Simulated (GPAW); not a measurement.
# CuO (Tenorite) (P1) in GPAW: single point with PBEsol

Aim: the single point of CuO (Tenorite) with PBEsol.

Program: GPAW 26.7.0. These are calculated values, not measurements. Logs are shortened: lines on timing, memory, paths and dates and some standing lists are left out, and cuts for length are marked. The log counts tension as positive stress, the text compression.

## Step 1: The cell of the first run

The typed cell holds 4 atoms: a = 2.900 Å, b = 2.900 Å, c = 5.129 Å, α = 97.69°, β = 97.69°, γ = 72.31°.

## Step 2: Single point, PBEsol (atoms moved at random, drawn with an rms of 0.05 Å)

Contents of run.py:

```python
from ase import Atoms
from ase.dft.bandgap import bandgap
from ase.io import write
from ase.units import GPa
from ase.parallel import parprint
from gpaw import GPAW, PW, setup_paths

setup_paths.insert(0, '.')

atoms = Atoms(['Cu', 'Cu', 'O', 'O'],
              cell=[[2.34185, -1.7113, 0.0],
                    [2.34185, 1.7113, 0.0],
                    [-0.8500274268, 0.0, 5.0578693947]],
              scaled_positions=[[0.506306, -0.008913, 0.500046],
                                [-0.00305, 0.511865, 0.007766],
                                [0.412581, 0.582175, 0.754304],
                                [0.579359, 0.409346, 0.251624]],
              pbc=True)

calc = GPAW(mode=PW(800),
            xc='PBEsol',
            kpts={'size': (10, 10, 5), 'gamma': True},
            occupations={'name': 'fermi-dirac', 'width': 0.05},
            nbands=33,
            convergence={'density': 1e-05, 'energy': 1e-05},
            maxiter=150,
            txt='gpaw.txt')
atoms.calc = calc
energy = atoms.get_potential_energy()
forces = atoms.get_forces()
stress = atoms.get_stress()
calc.write('gs.gpw')
write('result.traj', atoms)
parprint(f'Energy: {energy:.6f} eV')
parprint('Forces (eV/A):')
parprint(forces.round(4))
parprint('Stress (GPa):', (stress / GPa).round(3))
parprint('Fermi level:', round(calc.get_fermi_level(), 4), 'eV')
parprint(f'Gap: {bandgap(calc)[0]:.4f} eV, direct: {bandgap(calc, direct=True)[0]:.4f} eV')
```

Potentials or basis: PAW data sets generated in the run's folder for this functional, pw.

Command:

```sh
> gpaw-setup -f PBEsol Cu O
> OMP_NUM_THREADS=1 mpirun -n 4 gpaw python run.py
```

gpaw.txt:

```text
__  _  _
 | _ |_)|_||  |
 |__||  | ||/\| - 26.7.0

Input parameters:
  mode=PW(ecut=800.0),
  convergence={'density': 1e-05, 'energy': 1e-05},
  kpts=MonkhorstPack(size=(10, 10, 5), gamma=True),
  maxiter=150,
  nbands=33,
  occupations=Occupations(name='fermi-dirac', width=0.05),
  xc=XC(name='PBEsol')

Diagonalizing LCAO Hamiltonian
Converting LCAO to pw mode

          O

       Cu
           O
          Cu

Atoms  # Å, Bohr magnetons
|   | symbol |        x |         y |        z |    initial magnetic moments |
|---|--------|----------|-----------|----------|-----------------------------|
| 0 |     Cu | 0.739767 | -0.881694 | 2.529167 | ( 0.0000,  0.0000,  0.0000) |
| 1 |     Cu | 1.184967 |  0.881174 | 0.039279 | ( 0.0000,  0.0000,  0.0000) |
| 2 |      O | 1.688390 |  0.290226 | 3.815171 | ( 0.0000,  0.0000,  0.0000) |
| 3 |      O | 2.101512 | -0.290943 | 1.272681 | ( 0.0000,  0.0000,  0.0000) |

Unit cell  # Å
| periodic |         x |         y |        z |  lengths |    angles |
|----------|-----------|-----------|----------|----------|-----------|
|      yes |  2.341850 | -1.711300 | 0.000000 | 2.900484 | 97.690119 |
|      yes |  2.341850 |  1.711300 | 0.000000 | 2.900484 | 97.690119 |
|      yes | -0.850027 |  0.000000 | 5.057869 | 5.128800 | 72.314715 |

Number of symmetries: 1
Symmetry operations  # r_c * U_cc + t_c -> r_c
|   | kind |            matrix            |
|---|------|------------------------------|
| 0 |  E   |  1, 0, 0,  0, 1, 0,  0, 0, 1 |

BZ-sampling:
  Number of BZ points: 500
  Number of IBZ points: 252

  Monkhorst-Pack size: [10, 10, 5]
  Monkhorst-Pack shift: [0.05, 0.05, 0.0]

K-points  # in reciprocal-cell coordinates
|     |                                coordinates |     weight |
|-----|--------------------------------------------|------------|
|   0 | (  0.00000000,   0.00000000,   0.00000000) | 0.00200000 |
|   1 | (  0.00000000,   0.00000000,   0.20000000) | 0.00400000 |
|   2 | (  0.00000000,   0.00000000,   0.40000000) | 0.00400000 |
|   3 | (  0.00000000,   0.10000000,  -0.40000000) | 0.00400000 |
|   4 | (  0.00000000,   0.10000000,  -0.20000000) | 0.00400000 |
|   5 | (  0.00000000,   0.10000000,   0.00000000) | 0.00400000 |
|   6 | (  0.00000000,   0.10000000,   0.20000000) | 0.00400000 |
|   7 | (  0.00000000,   0.10000000,   0.40000000) | 0.00400000 |
|   8 | (  0.00000000,   0.20000000,  -0.40000000) | 0.00400000 |
|   9 | (  0.00000000,   0.20000000,  -0.20000000) | 0.00400000 |
| ... |                                            |            |
| 251 | (  0.50000000,   0.50000000,   0.40000000) | 0.00400000 |

Plane wave coefficients: 2099
Cutoff: 800.0 eV

Spin-components: 1 (collinear spins)
Bands:           33
Projectors:      22
Spin-degeneracy: 2
Datatype:        complex128

Parallelization:
  kpt:    4
  domain: 1
  band:   1

Density:
  Valence electrons: 34.0
  Components: 1
  Grid points: [20 20 35]
  Charge: 0.0  # |e|

Potential:
  Grid points: [20 20 35]

species:
  Cu:
    name:    Copper
    Z:       29.0
    valence: 11
    core:    18
    charge:  0.0  # [|e|]
    compensation charges:
      type: gauss
      rc: 0.33  # [Å]
      lmax: 2
    cutoffs:
      filter: 2.06  # [Å]
      core: 2.43  # [Å]
    projectors
    | kind |    occ | energy [eV] | rcut [Å] |
    |------|--------|-------------|----------|
    |   4s |  1.000 |      -4.607 |    1.164 |
    |   4p |  0.000 |      -0.637 |    1.164 |
    |   3d | 10.000 |      -5.060 |    1.058 |
    |    s |        |      22.604 |    1.164 |
    |    p |        |      26.574 |    1.164 |
    |    d |        |      22.151 |    1.058 |

    Using partial waves for Cu as LCAO basis

  O:
    name:    Oxygen
    Z:       8.0
    valence: 6
    core:    2
    charge:  0.0  # [|e|]
    compensation charges:
      type: gauss
      rc: 0.21  # [Å]
      lmax: 2
    cutoffs:
      filter: 1.17  # [Å]
      core: 0.83  # [Å]
    projectors
    | kind |    occ | energy [eV] | rcut [Å] |
    |------|--------|-------------|----------|
    |   2s |  2.000 |     -23.808 |    0.688 |
    |   2p |  4.000 |      -8.972 |    0.598 |
    |    s |        |       3.404 |    0.688 |
    |    p |        |      18.239 |    0.598 |
    |    d |        |       0.000 |    0.619 |

    Using partial waves for O as LCAO basis

Reference energy: -94036.894853  # eV

eigensolver:
  PPCG
  Converge bands: occupied
  niter=2

density mixing:
  MSR1-Mixer
  Pratt-step length: 0.05
  Maximum mixing coefficient: 0.75
  Old densities: 10
  SVD Regularization: 0.005
  Good broyden scale: 1.0
  Trust region scale: 1.0
  Backstep threshold: 4.0
  History deletion threshold: 6.0
  Fourier metric: weight=20.0, sigma=0.015

occupation numbers:
  Fermi-Dirac:
    width: 0.0500  # eV

poisson solver:
  ecut: 6400.0  # eV

xc functional:
  name: PBEsol with 2 nearest neighbor stencil

convergence criteria:
- Maximum integral of absolute [dens]ity change: 1e-05 electrons / valence electron
- Maximum [total energy] change in last 3 cyles: 1e-05 eV / valence electron
- Maximum integral of absolute [eigenst]ate change: 4e-08 eV^2 / valence electron
maximum number of iterations: 150

SCF iterations
|iter     | |      energy | eigst |  dens |
|---------|-|-------------|-------|-------|
|iter:   1| |  -27.438943 | +0.20 |       |
|iter:   2| |  -24.969030 | -1.85 | -0.90 |
|iter:   3| |  -22.391599 | -1.19 | -1.00 |
|iter:   4| |  -21.611865 | -2.43 | -1.23 |
|iter:   5| |  -21.563004 | -3.41 | -1.61 |
|iter:   6| |  -21.521838 | -3.51 | -1.73 |
|iter:   7| |  -21.519699 | -3.68 | -2.42 |
|iter:   8| |  -21.518339 | -4.57 | -2.75 |
|iter:   9| |  -21.518327 | -5.98 | -3.10 |
|iter:  10| |  -21.518333c| -6.30 | -3.39 |
|iter:  11| |  -21.518330c| -7.71c| -4.18 |
|iter:  12| |  -21.518330c| -7.80c| -4.87 |
|iter:  13| |  -21.518330c| -8.36c| -5.19c|

Converged in 13 steps
Energy contributions relative to reference atoms: (reference = -94036.894853)

Energy contributions:
  Kinetic:          -5.219410
  Coulomb:          -1.122848
  Zero:              0.638686
  External:          0.000000
  Xc:              -15.805189
  Entropy:          -0.019137
  Spinorbit:         0.000000
  ----------------------------
  Free energy:     -21.527899
  Extrapolated:    -21.518330

dipole moment: (11.824871, -0.059374, -10.515426)  # |e|*Ang

Fermi level: 6.352
Eigenvalues  # (at kpt = [0.000, 0.000, 0.000])
| band index |      eig [eV] | occ [0-2] |
|------------|---------------|-----------|
|          0 |       -13.490 |     2.000 |
|        ... |               |           |
|          8 |         3.374 |     2.000 |
|          9 |         3.402 |     2.000 |
|         10 |         3.666 |     2.000 |
|         11 |         3.762 |     2.000 |
|         12 |         4.000 |     2.000 |
|         13 |         4.162 |     2.000 |
|         14 |         4.222 |     2.000 |
|         15 |         4.725 |     2.000 |
|         16 |         6.569 |     0.026 |
|         17 |         7.299 |     0.000 |
|         18 |         8.016 |     0.000 |
|         19 |        12.253 |     0.000 |
|         20 |        14.487 |     0.000 |
|         21 |        19.566 |     0.000 |
|         22 |        21.921 |     0.000 |
|         23 |        22.699 |     0.000 |
|        ... |               |           |
|         32 |        29.735 |     0.000 |

No gap
No difference between direct/indirect transitions

Forces  # eV/Ang
|        x |        y |        z |
|----------|----------|----------|
| -0.04372 |  0.14193 |  0.40514 |  # Cu   0
| -0.19485 |  0.02960 | -0.34215 |  # Cu   1
|  0.09434 | -0.39527 | -0.11195 |  # O    2
|  0.14415 |  0.22373 |  0.04896 |  # O    3

Stress tensor  # eV/Ang^3
|        x |         y |        z |
|----------|-----------|----------|
| 0.002189 |  0.001360 | 0.008684 |
| 0.001360 | -0.005861 | 0.003143 |
| 0.008684 |  0.003143 | 0.010867 |

# Writing to gs.gpw (mode='')
```

Wall time 32 s (4 MPI ranks of AMD EPYC 9R45 (Zen 5), shared host); peak memory 0.28 GiB.

Results:

| Quantity | Value |
| --- | --- |
| Free energy | -21.5279 eV |
| Pressure | -0.4 GPa |
| Largest force | 0.432 eV/Å |
| Band gap on the k mesh | none (metal or under the smearing width) |

Forces on the atoms (eV/Å):
```
Cu  -0.044  0.142  0.405
Cu  -0.195  0.030 -0.342
O    0.094 -0.395 -0.112
O    0.144  0.224  0.049
```

Caveat: with this Cu data set, volumes or pressures lay over 1.5 % or 2 GPa off other programs in two to four cells of ten; the run has no spin polarisation; semilocal functionals often make such compounds metallic where correlation or magnetic order opens a gap, which also shifts bond lengths.
